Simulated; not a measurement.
**Energy landscape near a SbPd structure**

These are results of DFT PBEsol, scalar-relativistic, plane waves, PAW, not measurements.

Cutoff 420 eV; k points 12×12×8 on the computed 4-atom cell (Γ-centred); Gaussian smearing, width 0.10 eV; no spin polarisation.

Reference cell:

```yaml
crystal:
  lattice:
    - [4.07000, 0.00000, 0.00000]
    - [-2.03500, 3.52472, 0.00000]
    - [0.00000, 0.00000, 5.58200]
  atoms:
    - { symbol: Sb, position: [0.33333, 0.66667, 0.25000] }
    - { symbol: Sb, position: [0.66667, 0.33333, 0.75000] }
    - { symbol: Pd, position: [0.00000, 0.00000, 0.00000] }
    - { symbol: Pd, position: [0.00000, 0.00000, 0.50000] }
```

Each variant moves atoms of this cell by the vectors given, if any (Å), and then applies a symmetric strain (tensor components, Cartesian axes). The reference cell isn't relaxed at this level. Energies are per atom at zero smearing, counted from the lowest variant. Pressure is positive in compression.

1. strain (xx yy zz yz xz xy, %) 5.02 5.02 3.52 0.00 0.00 0.00
2. strain (xx yy zz yz xz xy, %) 1.69 1.69 -7.31 0.00 0.00 0.00
3. strain (xx yy zz yz xz xy, %) 0.93 0.93 -0.57 0.00 0.00 0.00
4. strain (xx yy zz yz xz xy, %) 0.60 0.60 9.61 0.00 0.00 0.00

```csv
result,ΔE (meV/atom),P (GPa)
A,106.4,-11.10
B,88.3,-8.82
C,0.0,-0.70
D,53.1,7.64
```

(1) Which variant gave which result?

## Answers

(1) A is 1, B is 4, C is 3, D is 2. The pressure falls as the cell grows: from the smallest volume to the largest the variants are 2, 3, 4, 1.

Time and hardware: 4 timed runs behind this (PBEsol single point; inputs of 4 atoms) needed 26 to 33 s of wall time each, on one thread (processor not recorded). Launch command: `dft run input.yaml --threads 1 --pin off --max-ram 1331MiB --backend cpu --events-out ev --progress --plain --runs-dir out`. The program was a development build.
